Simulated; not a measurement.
# Property card for LiZn

These are results of DFT r2SCAN, scalar-relativistic, plane waves, PAW, not measurements.

Plane waves to 500 eV, a k mesh through Γ of 12×12×12 on the computed 4-atom cell and Gaussian smearing (0.10 eV); no spin polarisation.

The structure is relaxed at this level of theory with its symmetry kept. Whether it is the stable form of this composition wasn't checked.

```cif
data_structure
_symmetry_space_group_name_H-M 'Fd-3m:1'
_symmetry_Int_Tables_number 227
_cell_length_a 6.0949
_cell_length_b 6.0949
_cell_length_c 6.0949
_cell_angle_alpha 90.000
_cell_angle_beta 90.000
_cell_angle_gamma 90.000
_cell_volume 226.42
loop_
_atom_site_label
_atom_site_type_symbol
_atom_site_symmetry_multiplicity
_atom_site_Wyckoff_symbol
_atom_site_fract_x
_atom_site_fract_y
_atom_site_fract_z
_atom_site_occupancy
Li1 Li 8 a 0.50000 0.00000 0.50000 1
Zn1 Zn 8 b 0.00000 0.00000 0.50000 1
```

**Question.** Formation energy from the elements' standard states (uncorrected)?

**Answer.** -0.209 eV/atom.

**Question.** Density of states at the Fermi level?

**Answer.** 1.17 states/eV per cell.

**Question.** Bulk modulus?

**Answer.** 47 GPa.

**Question.** Its pressure derivative?

**Answer.** 4.4.

**Question.** Bader charges (e)?

**Answer.** Li (2 in the cell) 0.84, Zn (2 in the cell) -0.84.

Cost: 11 of the runs behind this took 5.8 to 76 s of wall time each (median 15 s), on one thread of Arm Neoverse V1 or Arm Neoverse V2 (where recorded). For example: r2SCAN single point (8 runs), 12 to 76 s each; r2SCAN cell relaxation, 63 s. The times give a sense of scale, and aren't a controlled comparison. Some hosts were shared with other jobs. The program was a development build.
